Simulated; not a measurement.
Runs of the program on EuS. It takes space group Fm-3m (No. 225, cubic). Conventional cell: a = 5.957 Å, b = 5.957 Å, c = 5.957 Å, α = 90.00°, β = 90.00°, γ = 90.00°. Eu (site symmetry m-3m) is surrounded by 6 S at 2.98 Å. Around S (site symmetry m-3m) lie 6 Eu at 2.98 Å.

| task | level | spin | cell | k mesh | points for each segment of the path | mesh quality | gap on the mesh (eV) | pressure (GPa) | moment (μB) | relaxed volume (Å³/atom) |
| --- | --- | --- | --- | --- | --- | --- | --- | --- | --- | --- |
| relaxation of cell and atoms | BLYP+D4 | collinear, ferromagnetic start | relaxed | 8 × 8 × 8 | - | not flagged | - | 0.0 | (c) | 24.90 |
| relaxation of cell and atoms | PBEsol | collinear, ferromagnetic start | relaxed | 8 × 8 × 8 | - | not flagged | - | 0.0 | 6.92 | 23.49 |
| band structure | PBEsol | collinear, ferromagnetic start | as given | 8 × 8 × 8 | 14 | not flagged | none | -5.5 | 6.98 | - |
| band structure | PBEsol | non-collinear, ferromagnetic start, SOC | as given | 6 × 6 × 6 | 14 | not flagged | none | -5.8 | 6.91 | - |
| band structure | HSE03 | collinear, ferromagnetic start | as given | 4 × 4 × 4 | 4 | coarse | 0.49 | 0.5 | 7.00 | - |
| band structure | LDA | non-collinear, ferromagnetic start, SOC | as given | 6 × 6 × 6 | 14 | not flagged | none | -7.8 | (b) | - |
| single point | HSE06 | non-collinear, ferromagnetic start, SOC | as given | 4 × 4 × 4 | - | coarse | 0.46 | 0.4 | - | - |
| relaxation of cell and atoms | B3LYP | collinear, ferromagnetic start | relaxed | 4 × 4 × 4 | - | coarse | 1.32 | 0.0 | 7.00 | (a) |

Alike in all rows: potentials or basis built-in PAW; cutoff (eV) 420; smearing fermi-dirac 0.05 eV.

Task: Fill in the values left out.

Result: (a) 27.78; (b) 6.89; (c) 6.96.

Caveats: some runs use coarse meshes; the PAW data sets come from PBE, with cores solved anew for the run's functional, which leaves a small shift of forces and pressure; a cell with one magnetic atom can't hold antiferromagnetic order, which such compounds often take (some runs); spin-orbit coupling is left out, which moves the levels of the heavy elements (some runs); without U or exact exchange the f levels are misplaced, which can close gaps and shift moments and volumes (some runs); the thresholds are loose for stress (some runs); the plane-wave basis is chosen anew once the cell has moved, so the energies of steps on either side of that aren't comparable (some runs); the magnetic or orbital state may not be the lowest (some runs).

A k mesh can miss the band edges, and rows without SOC leave out spin-orbit coupling on Eu.

A gap of «none» marks a metal or a gap under the smearing width.

Runs at the PBE level aren't shown here.

Time and hardware: 8 timed runs behind this (inputs of 2 atoms) took 5.9 s to 3.8 min of wall time each (median 57 s), on 2 threads of Arm Neoverse V1. Of these: PBEsol band structure, 5.9 s; BLYP+D4 cell relaxation, 10 s; LDA band structure with spin-orbit coupling, 53 s; PBEsol band structure with spin-orbit coupling, 61 s; HSE06 single point with spin-orbit coupling, 3.4 min; HSE03 band structure, 3.8 min. Launch command: `dft run input.yaml --threads 2 --pin off --max-ram 5632MiB --backend cpu --events-out ev --progress --plain --runs-dir out`. This isn't a like-for-like benchmark. The hosts were shared with other jobs. The program was a development build.
